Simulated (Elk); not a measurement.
**Os in Elk: tuning threads**

Input of the first run (threads 56); the others differ in this setting and in those tied to it:

elk.in

```
tasks
  0

xctype
  20

rgkmax
  8.0

gmaxvr
  14.0

lmaxapw
  9

lmaxo
  8

nrmtscf
  1.5

nempty
  8

epspot
  1e-06

epsengy
  1e-05

maxscl
  120

stype
  3

swidth
  0.001837466

tforce
  .true.

sppath
  './'

avec
  5.16670019734 0.00000000000 0.00000000000
  -2.58335009867 4.47449362466 0.00000000000
  0.00000000000 0.00000000000 8.16304994055

atoms
  1
  'Os.in'
  2
  0.6666666667 0.3333333333 0.7500000000   0.000 0.000 0.000
  0.3333333333 0.6666666667 0.2500000000   0.000 0.000 0.000

ngridk
  11 11 6
```

Contents of Os.in:

```
 'Os'                                       : spsymb
 'osmium'                                   : spname
  -76.0000                                  : spzn
   346768.0767                              : spmass
  0.229416E-06    2.4200    40.9981    700    : rminsp, rmt, rmaxsp, nrmt
  22                                        : nstsp
   1   0   1   2.00000  T                   : nsp, lsp, ksp, occsp, spcore
   2   0   1   2.00000  T
   2   1   1   2.00000  T
   2   1   2   4.00000  T
   3   0   1   2.00000  T
   3   1   1   2.00000  T
   3   1   2   4.00000  T
   3   2   2   4.00000  T
   3   2   3   6.00000  T
   4   0   1   2.00000  T
   4   1   1   2.00000  T
   4   1   2   4.00000  T
   4   2   2   4.00000  T
   4   2   3   6.00000  T
   4   3   3   6.00000  F
   4   3   4   8.00000  F
   5   0   1   2.00000  F
   5   1   1   2.00000  F
   5   1   2   4.00000  F
   5   2   2   4.00000  F
   5   2   3   2.00000  F
   6   0   1   2.00000  F
   1                                        : apword
    0.1500   0  F                           : apwe0, apwdm, apwve
   0                                        : nlx
   8                                        : nlorb
   0   2                                    : lorbl, lorbord
    0.1500   0  F                           : lorbe0, lorbdm, lorbve
    0.1500   1  F
   1   2                                    : lorbl, lorbord
    0.1500   0  F                           : lorbe0, lorbdm, lorbve
    0.1500   1  F
   2   2                                    : lorbl, lorbord
    0.1500   0  F                           : lorbe0, lorbdm, lorbve
    0.1500   1  F
   3   2                                    : lorbl, lorbord
    0.1500   0  F                           : lorbe0, lorbdm, lorbve
    0.1500   1  F
   3   2                                    : lorbl, lorbord
    0.1500   0  F                           : lorbe0, lorbdm, lorbve
   -1.8559   0  T
   0   2                                    : lorbl, lorbord
    0.1500   0  F                           : lorbe0, lorbdm, lorbve
   -3.3540   0  T
   1   2                                    : lorbl, lorbord
    0.1500   0  F                           : lorbe0, lorbdm, lorbve
   -1.7397   0  T
   2   2                                    : lorbl, lorbord
    0.1500   0  F                           : lorbe0, lorbdm, lorbve
   -0.2159   0  T
```

Potentials or basis: APW+lo.

Run with:

```sh
$ OMP_NUM_THREADS=56 elk
```

Hardware: Arm Neoverse N1.

```
threads  energy less the last converged row (meV/atom)  SCF cycles  wall time (s)  peak memory (GiB)
     56                                           0.00          17            9.4                  1
     32                                           0.00          17              9               0.63
     16                                           0.00          17             12               0.36
      8                                           0.00          17             20               0.22
      4                                           0.00          17             36               0.14
      2                                           0.00          17             69               0.11
      1                                           0.00          17            130               0.09
```

Fastest here: 32 (9 s), level within noise with 56; slowest of those that converged: 1 (130 s). These are single runs, one after another on one machine, so differences under about a fifth mean little.

Caveat: with lmaxo under 10 this program's forces and energies of distorted or low-symmetry cells aren't converged. The run has no spin-orbit coupling, so splittings on Os are missing.
